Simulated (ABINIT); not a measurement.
Crystal: ZrPbO3.

```xyz
5
Lattice="4.2089 0.0000 0.0000 0.0000 4.2089 0.0000 0.0000 0.0000 4.2089" Properties=species:S:1:pos:R:3 pbc="T T T"
Pb    2.1045    2.1045    2.1045
Zr    0.0000    0.0000    0.0000
O     0.0000    2.1045    0.0000
O     0.0000    0.0000    2.1045
O     2.1045    0.0000    0.0000
```

The cell is a database's computed one.

Base run:

| Quantity | Value |
| --- | --- |
| Program | ABINIT 10.8.3 (patched build) |
| Functional | PBEsol |
| Potentials or basis | PseudoDojo NC SR PBEsol v0.4.1 standard |
| Cutoff | 980 eV |
| k mesh | 4 × 4 × 4 |
| Occupations | fermi-dirac, width 0.05 eV |
| Spin | no spin polarisation |

Its results: band gap on the k mesh 2.19 eV, indirect (least direct gap 2.34 eV); pressure -8.2 GPa.

Task: The run is repeated on the same cell with these changes: potentials or basis from PseudoDojo NC SR PBEsol v0.4.1 standard to PseudoDojo NC SR PBEsol v0.4 stringent; cutoff from 980 eV to 1143 eV; valence electrons from 44 to 52. What comes out?

Result: Band gap on the k mesh 2.20 eV, indirect (least direct gap 2.34 eV); pressure -7.6 GPa.

Caveats: spin-orbit coupling is left out, which as a rule narrows the gap of such compounds by several tenths of an eV; the cutoff is short for stress, so the pressure is rough (some runs).

A k mesh can miss the band edges.

Cost: of two timed runs behind this (PBEsol single point; inputs of 5 atoms), the shorter needed 50 s of wall time and the longer 75 s, on one thread of Arm Neoverse V2 or Intel Xeon Platinum 8375C (Ice Lake). Launch command: `abinit run.abi > log 2>&1`. The hosts were shared, so the times are rough.
